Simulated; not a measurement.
## Calculated 209Bi NMR of the central transition for VBiO4

Cell: a COD entry whose atoms were relaxed with PBE, the cell held.

```
CELL_PARAMETERS angstrom
-3.65150 3.65150 3.29200
3.65150 -3.65150 3.29200
3.65150 3.65150 -3.29200
ATOMIC_POSITIONS crystal
V 0.50000 0.50000 0.00000
V 0.25000 0.75000 0.50000
Bi 0.75000 0.25000 0.50000
Bi 0.00000 0.00000 0.00000
O 0.15081 0.33250 0.81831
O 0.08250 0.76418 0.68169
O 0.51418 0.33250 0.18169
O 0.08250 0.40081 0.31831
O 0.59919 0.91750 0.68169
O 0.66750 0.84919 0.18169
O 0.23582 0.91750 0.31831
O 0.66750 0.48582 0.81831
```

Atoms are numbered from 1 in the order listed; like atoms form one site, named after its first atom.

The numbers come from a DFT calculation (PBE, plane waves and PAW, scalar-relativistic, 420 eV cutoff, Γ-centred 4×4×4 k-points, Fermi–Dirac smearing 0.02 eV).

209Bi has I = 9/2 and Q = -516.0 mb (Pyykkö 2018); at 18.8 T its Larmor frequency is ν₀ = 130.9 MHz (from the bare nuclear moment; shielding lowers the observed one by a per cent or two). Only the quadrupole interaction is simulated: positions count from each site's isotropic chemical shift, and shift anisotropy, dipolar and J coupling are left out.

(1) Simulate the second-order pattern (static powder, Gaussian broadening 60 kHz) of site Bi (8 O at 2.39–2.56 Å).

Results:

(1) The calculation gives C_Q = -173 MHz and η = 0.00, so ν_Q = 7.20 MHz and the centre of gravity lies at -2421 ppm (-317 kHz).

```json
{"offset (kHz)": "-1148.4", "height": "1"}
{"offset (kHz)": "-1068.7", "height": "84"}
{"offset (kHz)": "-988.9", "height": "100"}
{"offset (kHz)": "-909.1", "height": "63"}
{"offset (kHz)": "-829.4", "height": "51"}
{"offset (kHz)": "-749.6", "height": "44"}
{"offset (kHz)": "-669.8", "height": "40"}
{"offset (kHz)": "-590.0", "height": "38"}
{"offset (kHz)": "-510.3", "height": "36"}
{"offset (kHz)": "-430.5", "height": "35"}
{"offset (kHz)": "-350.7", "height": "33"}
{"offset (kHz)": "-271.0", "height": "33"}
{"offset (kHz)": "-191.2", "height": "32"}
{"offset (kHz)": "-111.4", "height": "32"}
{"offset (kHz)": "-31.6", "height": "31"}
{"offset (kHz)": "48.1", "height": "26"}
{"offset (kHz)": "127.9", "height": "27"}
{"offset (kHz)": "207.7", "height": "29"}
{"offset (kHz)": "287.4", "height": "31"}
{"offset (kHz)": "367.2", "height": "36"}
{"offset (kHz)": "447.0", "height": "44"}
{"offset (kHz)": "526.8", "height": "71"}
{"offset (kHz)": "606.5", "height": "60"}
{"offset (kHz)": "686.3", "height": "1"}
```

An axis of threefold or higher order runs through Bi, so V_zz lies along it and η is zero.

Spin–orbit coupling is left out, which by the program's warning shifts gradients at and beside heavy atoms such as Bi by some per cent, and by up to a factor of two. Newer work puts Q(²⁰⁹Bi) near −420 mb, which would lower these couplings by about a fifth.

The relaxation (4 steps) took 40 s of wall time (40 s of CPU time) and 0.62 GiB at its peak, on 1 thread of Intel Xeon Processor @ 2.70GHz (x86_64; 62 cores open to the job, memory cap 3.0 GiB, no GPU), a shared host with a load of 0.7 a core.
